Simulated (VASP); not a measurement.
# CsBr: optical spectrum of independent particles, by functional and spin-orbit coupling

CsBr, Pm-3m (no. 221), 2 atoms in the cell.

| Functional | Spin-orbit coupling | ε at zero frequency, electronic | Refractive index at 633 nm | Refractive index at 1064 nm | Direct gap on the mesh (eV) | Time (s) |
|---|---|---|---|---|---|---|
| PBE | no | 3.26 | 1.84 | 1.82 | 4.42 | 5.0 |
| LDA | no | 3.41 | 1.89 | 1.86 | 4.04 | 4.4 |
| PBEsol | no | 3.33 | 1.87 | 1.84 | 4.23 | 5.3 |
| r2SCAN | no | 3.01 | 1.76 | 1.74 | 5.17 | 26 |
| AM05 | no | 3.26 | 1.84 | 1.82 | 4.40 | 6.2 |
| PBE | yes | 3.27 | 1.85 | 1.82 | 4.24 | 20 |

Limits: rows 1, 2, 3, 4, 5: spin-orbit coupling is left out, which can matter with atoms this heavy; the pull between electron and hole is left out; the onset follows the functional's gap, which semilocal functionals usually make too small.

## Input of the first row

INCAR:
```
PREC     = Accurate       # precision mode
ENCUT    = 260            # plane-wave cutoff, eV
ISMEAR   = 0              # smearing method
SIGMA    = 0.02           # smearing width, eV
EDIFF    = 1E-7           # SCF threshold, eV
LASPH    = T              # aspherical terms in the spheres
KPAR     = 4            
LWAVE    = T              # write WAVECAR
LCHARG   = F              # write CHGCAR
LOPTICS  = T              # frequency-dependent dielectric function
ALGO     = Normal         # electronic algorithm
NBANDS   = 24             # bands
NEDOS    = 2000           # points of the DOS
CSHIFT   = 0.1          
GGA      = PE             # functional
```

KPOINTS:
```
k-points
0
Gamma
  10 10 10
```

POSCAR:
```
CsBr
1.0
    4.3256222200      0.0000000000      0.0000000000
    0.0000000000      4.3256222200      0.0000000000
    0.0000000000      0.0000000000      4.3256222200
Cs Br
1 1
Direct
    0.0000000000      0.0000000000      0.0000000000
    0.5000000000      0.5000000000      0.5000000000
```

Commands:
```
cat potpaw_PBE.64/Cs_sv/POTCAR potpaw_PBE.64/Br/POTCAR > POTCAR
mpirun -np 4 vasp_std > vasp.out
```

Changes of the last row against the first:
```
- NBANDS = 24
+ NBANDS = 48
+ LSORBIT = True
+ MAGMOM = 6*0
+ GGA_COMPAT = False
- mpirun -np 4 vasp_std > vasp.out
+ mpirun -np 4 vasp_ncl > vasp.out
```

VASP 6.6.1 took 5.0 s on 4 cores (Intel Xeon 6975P-C (Granite Rapids)), a shared host.
